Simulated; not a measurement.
**PdRh: energy from the work of forces and stress**

```
Pd Rh
1.0
     1.37921    0.79629    4.49525
    -1.37921    0.79629    4.49525
     0.00000   -1.59258    4.49525
Pd Rh
1 1
Cartesian
  0.0000 0.0000 0.0000
  0.0000 0.0000 6.7429
```

Computed with DFT PBE, scalar-relativistic, plane waves, PAW.

Cutoff 420 eV; k points 18×18×18 on the computed 2-atom cell (Γ-centred); Gaussian smearing, width 0.10 eV; no spin polarisation.

At the start the stress (GPa, compression positive, xx yy zz yz xz xy) is -2.10 -2.10 -2.56 0.00 0.00 0.00 and all forces are under 0.005 eV/Å. Each variant moves atoms by u and then strains the cell by ε, so an atom ends at (r + u)(1 + ε); shears are tensor components, each standing twice in ε. The starting volume is 29.62 Å³.

Variant 1: strain (xx yy zz yz xz xy, %) 2.47 2.47 0.97 0.00 0.00 0.00. There the stress is -12.88 -12.88 -10.55 0.00 0.00 0.00 GPa.

Variant 2: strain (xx yy zz yz xz xy, %) 2.97 2.97 -3.03 0.00 0.00 0.00, moves (Å) Pd1 (0.000, 0.000, -0.250); Rh2 (0.000, 0.000, 0.250). There the stress is 15.65 15.65 38.42 0.00 0.00 0.00 GPa and the forces (eV/Å) are Pd1 (0.00, 0.00, 6.14); Rh2 (0.00, 0.00, -6.14).

Variant 3: strain (xx yy zz yz xz xy, %) -0.96 -0.96 2.04 0.00 0.00 0.00. There the stress is 0.23 0.23 -6.80 0.00 0.00 0.00 GPa.

Variant 4: strain (xx yy zz yz xz xy, %) -2.02 -2.02 -5.02 0.00 0.00 0.00. There the stress is 18.28 18.28 28.03 0.00 0.00 0.00 GPa.

Estimate each change of free energy from forces and stresses by the trapezoid rule along the path (r + tu)(1 + tε), t from 0 to 1, and compare with the computed change.

The derivative of the energy along the path is −F·u(1 + tε) for the atoms and −V σ(1 + tε)⁻¹ : ε for the cell, with F, σ and V taken at t (σ positive in compression; 1 eV/Å³ = 160.2 GPa). Averaging t = 0 and t = 1 gives, in meV per atom:
| variant | work on atoms | work on cell | sum | computed |
| --- | --- | --- | --- | --- |
| 1 | 0.0 | 41.3 | 41.3 | 42.7 |
| 2 | 744.9 | 16.2 | 761.0 | 701.9 |
| 3 | 0.0 | 7.0 | 7.0 | 7.2 |
| 4 | 0.0 | 84.4 | 84.4 | 76.4 |

The rule is exact for a quadratic energy surface and overshoots a term ct³ by c/2, so the difference between the last two columns measures the net anharmonic part along the path (terms of opposite sign can cancel, and the finite basis adds a little): 2 to 10 % here.

Spin polarisation was left out, and a magnetic state may lie lower.

Time and hardware: 5 timed runs behind this (PBE single point; inputs of 2 atoms) took 28 to 55 s of wall time each (median 35 s), on one thread (processor not recorded). Launch command: `dft run input.yaml --threads 1 --pin off --max-ram 1331MiB --backend cpu --events-out ev --progress --plain --runs-dir out`. The program was a development build.
